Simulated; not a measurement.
## Straining PdPtAu

Level of theory: DFT PBEsol, scalar-relativistic, plane waves, PAW. Run with 420 eV cutoff, 18×18×6 k-mesh, Gaussian smearing of 0.10 eV, no spin polarisation.

Starting point, cell and atoms relaxed:

```xyz
3
Lattice="2.7860 0.0000 0.0000 -1.3930 2.4127 0.0000 0.0000 0.0000 6.9066" Properties=species:S:1:pos:R:3 pbc="T T T"
Pd    0.0000    0.0000    2.3225
Pt    1.3930    0.8042    4.5631
Au    0.0000    1.6085    0.0210
```

Deformation: biaxial strain in the a-b plane, with the length and tilt of c and the atoms relaxed, all within the symmetry that the strain leaves. Energies are extrapolated to zero smearing.

Spin–orbit coupling is left out, which can shift energies with elements as heavy as these.

| strain (%) | ΔE (meV/atom) | a (Å) | b (Å) | c (Å) |
| --- | --- | --- | --- | --- |
| -6.0 | 161.3 | 2.619 | 2.619 | 7.366 |
| -4.0 | 63.0 | 2.675 | 2.675 | 7.210 |
| -2.0 | 13.9 | 2.730 | 2.730 | 7.056 |
| +0.0 | 0.0 | 2.786 | 2.786 | 6.907 |
| +2.0 | 11.8 | 2.842 | 2.842 | 6.763 |
| +4.0 | 41.3 | 2.897 | 2.897 | 6.617 |

Q: What stiffness (1/V) d²E/dε² at zero strain does a cubic fit over all points give?

A: A cubic fit gives (1/V) d²E/dε² = 682 GPa at zero strain (twice the biaxial modulus).

Q: How does the free axis c answer a small strain?

A: Between the innermost points its strain is -1.06 times the applied one.

Wall times with 3 atoms in the input, where recorded: PBEsol single point, 27 s; PBEsol cell relaxation (5 runs), 83 s to 2 min each. They ran on one thread (processor not recorded). Launch command: `dft run input.yaml --threads 1 --pin off --max-ram 1331MiB --backend cpu --events-out ev --progress --plain --runs-dir out`. Each time covers all that its run computed. The program was a development build.
